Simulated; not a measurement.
## InP: convergence with k mesh

Input of the first run (k mesh 2 × 2 × 2); the others differ in this setting and in those tied to it:

The input input.yaml:

```yaml
crystal:
  lattice:
    - [4.1681106533, 0.0, 0.0]
    - [-2.0840553266, 3.6096897115, 0.0]
    - [0.0, 0.0, 6.83999007]
  atoms:
    - { symbol: In, position: [0.3333333333, 0.6666666667, 0.00019625] }
    - { symbol: In, position: [0.6666666667, 0.3333333333, 0.50019625] }
    - { symbol: P, position: [0.3333333333, 0.6666666667, 0.37480475] }
    - { symbol: P, position: [0.6666666667, 0.3333333333, 0.87480475] }
hamiltonian:
  xc: pbe
  pseudopotentials: { kind: nc_fr, accuracy: standard }
magnetization:
  noncollinear: true
  spin_orbit: true
kpoints:
  mp_grid: { grid: [2, 2, 2] }
scf:
  occupations: { method: fermi_dirac, width: 0.1 }
output:
  forces: true
  stress: true
  eigenvalues: true
```

Potentials or basis: PseudoDojo standard (PBE files).

Run with:

```console
$ dft run input.yaml --threads 2 --pin off --max-ram 5632MiB --backend cpu --events-out ev --progress --plain --runs-dir out
```

Measurements of this composition are mostly on another form, of space group No. 216.

Hardware: 2 threads of Intel(R) Xeon(R) Processor @ 2.50GHz (Skylake/Cascade Lake), on a shared host.

Task: The values tried are 2 × 2 × 2, 3 × 3 × 2, 4 × 4 × 2, 4 × 4 × 3, 5 × 5 × 3, 7 × 7 × 4, 8 × 8 × 5, 10 × 10 × 6, 12 × 12 × 7, loosest first. From which on does the pressure stay within 0.1 GPa of the tightest run that finished?

Result: From 5 × 5 × 3 on.

```csv
k mesh,"energy less the tightest run, at zero smearing (meV/atom)",pressure (GPa),largest force (eV/Å),gap on the mesh (eV),SCF cycles,CPU time (s),peak memory (GiB)
2 × 2 × 2,448.27,3.98,0.299,0.562,8,17,0.8
3 × 3 × 2,98.64,2.22,0.067,0.606,8,33,0.93
4 × 4 × 2,26.65,1.86,0.023,0.619,8,44,0.94
4 × 4 × 3,29.33,1.93,0.020,0.617,8,42,0.95
5 × 5 × 3,10.43,1.83,0.008,0.622,8,52,0.97
7 × 7 × 4,1.30,1.80,0.002,0.625,8,120,1.2
8 × 8 × 5,0.55,1.80,0.000,0.626,8,150,1.2
10 × 10 × 6,0.10,1.81,0.000,0.626,8,270,1.5
12 × 12 × 7,0.00,1.81,0.000,0.626,8,360,1.8
```

Against the tightest run, the energy stays within 1 meV/atom from 8 × 8 × 5 on; the largest force stays within 0.005 eV/Å from 7 × 7 × 4 on; the gap on the mesh stays within 0.01 eV from 4 × 4 × 2 on. Meshes of other sizes hit other points, so gaps and Fermi surfaces needn't settle smoothly. The tightest run that finished is the yardstick and may itself not be fully converged.

Caveat, for the tightest run too: odd divisions of the mesh miss points on the zone boundary, where band edges often lie, so the gap on the mesh can be too wide.
